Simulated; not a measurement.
Input and command of a calculation (plane waves; scalar-relativistic PAW potentials unless the input names others):

```yaml
crystal:
  lattice:
    - [4.04839936, 0.0, 0.0]
    - [0.0, 4.04839936, 0.0]
    - [0.0, 0.0, 4.04839936]
  atoms:
    - { symbol: Ba, position: [0.5, 0.5, 0.5] }
    - { symbol: Mo, position: [0.0, 0.0, 0.0] }
    - { symbol: O, position: [0.0, 0.5, 0.0] }
    - { symbol: O, position: [0.0, 0.0, 0.5] }
    - { symbol: O, position: [0.5, 0.0, 0.0] }
basis:
  ecutwfc: 420
kpoints:
  mp_grid: { grid: [10, 10, 10] }
hamiltonian:
  xc: pbe
  pseudopotentials: { kind: nc }
scf:
  occupations: { method: gaussian, width: 0.1 }
  max_iter: 60
output:
  forces: true
  eigenvalues: true
  stress: true
magnetization:
  spin_polarized: true
  spin_orbit: true
```

```bash
dft run input.yaml --threads 1 --pin off --max-ram 2560MiB --backend cpu --events-out ev --progress --plain --runs-dir out
```

Problem. What will the program do with this input?

Solution. The program refuses it, because of spin-orbit coupling on scalar files and without noncollinear: true (magnetization: not typed → {"spin_polarized": true, "spin_orbit": true}; hamiltonian.pseudopotentials: not typed → {"kind": "nc"}). Without those keys it is accepted.

Abridged log:
```
Error: 2 input errors — fix all and re-run
  1. inconsistent input (magnetization.spin_orbit, magnetization.noncollinear): true requires noncollinear: true — spin–orbit coupling acts on 2-spinor wavefunctions; set both flags
  2. inconsistent input (magnetization.spin_orbit, hamiltonian.pseudopotentials.kind): true requires a fully-relativistic hamiltonian.pseudopotentials.kind (nc_fr or paw_fr), or kind: all_electron without datasets and paw, which then solves Dirac's equation on LAPW. paw_fr resolves this project's PAW files (source: dft) by j as it reads them
```